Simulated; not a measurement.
Method: DFT PBE, scalar-relativistic, plane waves, PAW. All cells share a 420 eV cutoff and Γ-centred k meshes spaced at most about 0.3 Å⁻¹ (about 0.25 or finer for metals, 2π included). No spin polarisation.

Each guess is relaxed in cell and atoms at zero pressure, on a coarse mesh first where it starts far from rest and then on a converged one. The steps can't lower the symmetry of the start, but it can rise. Energies are static (0 K, no zero-point motion).

Two unrelaxed guesses for Al3Pt2:

A.

Space group P-6m2 (No. 187). a = 3.673 Å, b = 3.673 Å, c = 6.873 Å, α = 90.00°, β = 90.00°, γ = 120.00°
```json
{"atom": "Al", "site": "2h", "symmetry": "3m.", "x": "0.3333", "y": "0.6667", "z": "0.6401"}
{"atom": "Al", "site": "1c", "symmetry": "-6m2", "x": "0.3333", "y": "0.6667", "z": "0.0000"}
{"atom": "Pt", "site": "1b", "symmetry": "-6m2", "x": "0.0000", "y": "0.0000", "z": "0.5000"}
{"atom": "Pt", "site": "1e", "symmetry": "-6m2", "x": "0.6667", "y": "0.3333", "z": "0.0000"}
```

B.

Space group P6/mmm (No. 191). a = 3.498 Å, b = 3.498 Å, c = 7.673 Å, α = 90.00°, β = 90.00°, γ = 120.00°
```csv
atom,site,symmetry,x,y,z
Al,1a,6/mmm,0.0000,0.0000,0.0000
Al,2e,6mm,0.0000,0.0000,0.3152
Pt,2d,-6m2,0.3333,0.6667,0.5000
```

Question: Which guess leads to the lower structure, and by how much?

Answer: A ends lower, by 227 meV/atom. A: P-6m2 at 16.1 Å³/atom → P-6m2 at 21.5 Å³/atom; B: P6/mmm at 16.3 Å³/atom → P6/mmm at 25.1 Å³/atom. Counting all near atoms (those within 1.25 times the shortest distance at each site; a plus sign parts nearer from farther groups; a slash parts the counts of unlike sites), the end of A has Al 3+2/5, Pt 3/6 and the end of B has Al 2/8, Pt 3+6. End of A. Conventional cell: a = 3.961 Å, c = 7.913 Å. Al on a site of symmetry 3m has 2 Al at 2.62–2.65 Å and 3 Pt at 2.64 Å; Al on a site of symmetry -6m2 is surrounded by 3 Pt at 2.29 Å and 2 Al at 2.65 Å; Pt on its first site has 6 Al at 2.64 Å; 1 more site not described. End of B. Conventional cell: a = 4.331 Å, c = 7.717 Å. Al on a site of symmetry 6/mmm has 2 Al at 2.55 Å; around Al on a site of symmetry 6mm lie 2 Al at 2.55–2.61 Å and 6 Pt at 2.82 Å; around Pt lie 3 Pt at 2.50 Å and 6 Al at 2.82 Å.

Ends held by symmetry can be saddle points. Neither end is the lowest form computed: that has space group P-3m1 (No. 164), is reached from a Materials Project cell and lies 0.93 eV/atom below the better end. These runs have no spin–orbit coupling, which can matter for Pt. Some structure types and database cells were kept out of the candidates from the start, so a known form may be missing.
